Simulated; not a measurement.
MoPt: the effect of functional

MoPt:

```
Pt Mo
1.0
     2.87681    0.00000    0.00000
    -1.43841    2.49139    0.00000
     0.00000    0.00000    4.61588
Pt Mo
1 1
Direct
  0.33333 0.66667 0.50000
  0.66667 0.33333 0.00000
```

The cell comes from a database or a generator and needn't be the stable form of this composition.

The cell isn't the ideal one: volume scaled by 1.06.

Alike in all runs:

| Quantity | Value |
| --- | --- |
| Program | unnamed code |
| Task | single point |
| Potentials or basis | all-electron LAPW, scalar-relativistic |
| Cutoff | 248 eV (chosen from the basis error) |
| Basis error allowed | 0.001 eV/atom |
| k mesh | 11 × 11 × 6 |
| Occupations | fermi-dirac, width 0.05 eV |
| Spin | no spin polarisation |

One run gave: pressure -23.0 GPa. Which functional did it use?
A. r2SCAN
B. PBEsol
C. LDA

B.

```tsv
functional	pressure (GPa)
LDA	-27.3
PBEsol	-23.0
r2SCAN	-19.3
```

Runs at the PBE level aren't shown here.

Wall-clock times with 2 atoms in the input: LDA single point, 95 s; PBEsol single point, 97 s; r2SCAN single point, 1.8 min. They ran on one thread of Arm Neoverse N1. The times give a sense of scale, and aren't a controlled comparison. The hosts were shared, and the program was a development build.
